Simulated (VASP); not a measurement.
Here is a VASP 6.6.1 calculation.

File INCAR:

```
SYSTEM = Ta2C
PREC = Accurate
ENCUT = 600
EDIFF = 1E-6
ISMEAR = -1
SIGMA = 0.15
LREAL = .FALSE.
LASPH = .TRUE.
NELM = 100
ALGO = Fast
ISIF = 3
LWAVE = .FALSE.
LCHARG = .FALSE.
GGA = PE
IBRION = 2
NSW = 80
EDIFFG = -0.001
```

Contents of KPOINTS:

```
regular mesh
0
G
  15 15 8
  0 0 0
```

POSCAR

```
Ta2C
1.0
    3.1216111411      0.0000000000      0.0000000000
   -1.5608055705      2.7033945489      0.0000000000
    0.0000000000      0.0000000000      4.9616083747
Ta C
2 1
Direct
    0.3333333333      0.6666666667      0.2528875410
    0.6666666667      0.3333333333      0.7471124590
    0.0000000000      0.0000000000      0.0000000000
```

Potentials or basis: VASP PAW PBE potentials, release 64 (Ta_pv, C).

Run with:

```sh
$ cat potpaw_PBE.64/Ta_pv/POTCAR potpaw_PBE.64/C/POTCAR > POTCAR
$ mpirun -np 1 vasp_std > vasp.out
```

(1) Estimate the relaxed volume.

(2) Estimate the relaxed cell.

## Answers

(1) 13.98 Å³/atom.

(2) a = 3.124 Å, b = 3.124 Å, c = 4.962 Å, α = 90.00°, β = 90.00°, γ = 120.00°.

Time and hardware: the PBE cell relaxation behind this (3 atoms in its input) took 4.4 min of wall time on one MPI rank of Intel Xeon 6975P-C (Granite Rapids). The host was shared, so the time is rough.
